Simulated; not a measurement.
## TiO2 with boron replacing Ti — gradients around a point defect

Defect: boron replacing Ti, cell charge -1, 36 atoms; a supercell of TiO2 (rutile type, P4_2/mnm) built from an entry of the Crystallography Open Database (COD), with all atoms left at the host's positions.

```cif
data_Ti11BO24
_symmetry_space_group_name_H-M 'Pmmm'
_symmetry_Int_Tables_number 47
_cell_length_a 6.4944
_cell_length_b 6.4944
_cell_length_c 8.8722
_cell_angle_alpha 90.000
_cell_angle_beta 90.000
_cell_angle_gamma 90.000
loop_
_atom_site_label
_atom_site_type_symbol
_atom_site_symmetry_multiplicity
_atom_site_Wyckoff_symbol
_atom_site_fract_x
_atom_site_fract_y
_atom_site_fract_z
B B 1 a 0.0000 0.0000 0.0000
Ti2 Ti 2 q 0.0000 0.0000 0.3333
Ti4 Ti 1 f 0.5000 0.5000 0.0000
Ti5 Ti 2 t 0.5000 0.5000 0.3333
Ti7 Ti 2 s 0.5000 0.0000 0.1667
Ti8 Ti 1 d 0.5000 0.0000 0.5000
Ti10 Ti 2 r 0.0000 0.5000 0.1667
Ti11 Ti 1 g 0.0000 0.5000 0.5000
O13 O 2 i 0.3050 0.0000 0.0000
O14 O 4 w 0.3050 0.0000 0.3333
O16 O 2 k 0.8050 0.5000 0.0000
O17 O 4 x 0.8050 0.5000 0.3333
O19 O 4 v 0.5000 0.3050 0.1667
O20 O 2 p 0.5000 0.3050 0.5000
O22 O 4 u 0.0000 0.8050 0.1667
O23 O 2 n 0.0000 0.8050 0.5000
```

One atom of each set is listed.

Computed with an electronic-structure code: DFT, PBE, plane waves and PAW, scalar-relativistic, 420 eV cutoff, Γ-centred 3×3×2 k-points, Fermi–Dirac smearing 0.01 eV, cell charge -1.

Conventions: |V_zz| ≥ |V_yy| ≥ |V_xx|, η = (V_xx − V_yy)/V_zz, C_Q = eQV_zz/h.

Moments used: Q(11B) = 40.59 mb; Q(17O) = -25.58 mb; Q(47Ti) = 302.0 mb.

The last gradient column comes from a run on the pure host: its own cell of 6 atoms at the same lattice, PBE, 7×7×11 k-points, atoms as given. Small differences can come from the two k-meshes. Its pressure is 5 GPa.

**Question.** What gradients do the nuclei at and around the defect feel?

**Answer.** The run is not spin-polarised.

| site | atoms alike | distance (Å) | to the next image (Å) | V_zz (10²¹ V/m²) | η | C_Q (MHz) | V_zz (η) in the pure host |
| --- | --- | --- | --- | --- | --- | --- | --- |
| B | 1 | 0.00 | 6.49 | 0.28 | 0.64 | 0.276 | Ti -2.27 (0.29) |
| O22 | 4 | 1.95 | 5.43 | 6.99 | 0.52 | -4.33 | 2.37 (0.95) |
| O13 | 2 | 1.98 | 4.51 | 7.39 | 0.30 | -4.57 | 2.37 (0.95) |
| Ti2 | 2 | 2.96 | 5.91 | -2.96 | 0.10 | -21.6 | -2.27 (0.29) |
| O16 | 2 | 3.49 | 3.49 | -2.59 | 0.93 | 1.60 | 2.37 (0.95) |
| O14 | 4 | 3.56 | 5.40 | 2.34 | 0.87 | -1.45 | 2.37 (0.95) |
| Ti8 | 1 | 5.50 | 5.50 | -2.52 | 0.45 | -18.4 | -2.27 (0.29) |
| O20 | 2 | 5.84 | 5.84 | 2.41 | 0.96 | -1.49 | 2.37 (0.95) |

The nearest sites are listed, then the nearest (where missing) and the farthest of each element: 8 of 16 sites, with |V_zz| up to 2.52 on the others.

Against the pure host, among the host's own atoms, the gradient tensor moves most on O22 at 1.95 Å, by 6.25 along its most changed direction (V_zz from 2.37 to 6.99, now along another axis); on O20, the farthest listed (5.84 Å), it moves by 0.07. On O22 and O16 the largest value lies along another axis than in the host, so the two V_zz can't be compared directly.

The impurity has 6 O at 1.95–1.98 Å, 2 Ti at 2.96 Å.

The defect repeats with the cell of 36 atoms, so it feels its images. O16, Ti8 and O20 lie about as near to a second image as to the first, so V_zz and η there (zeros too) aren't those beside a lone defect. At the host's positions B stands 1.95 Å from its nearest O, well beyond a usual B–O bond, so it would move far on relaxing. A uniform background compensates the cell's charge. The neighbours have not yet relaxed around the defect (largest force 1.7 eV/Å), and relaxing can change the values around it severalfold. Where η is near 1 the sign of V_zz means little.

Of two timed runs behind this (inputs of 6 to 36 atoms), the shorter took 8.5 s of wall time and the longer 56 s, on one thread of Arm Neoverse V2. Launch command: `dft run input.yaml --threads 1 --pin off --max-ram 3072MiB --backend cpu --events-out ev --progress --plain --runs-dir out`. The machines were shared, so the times are rough. The program was a development build.
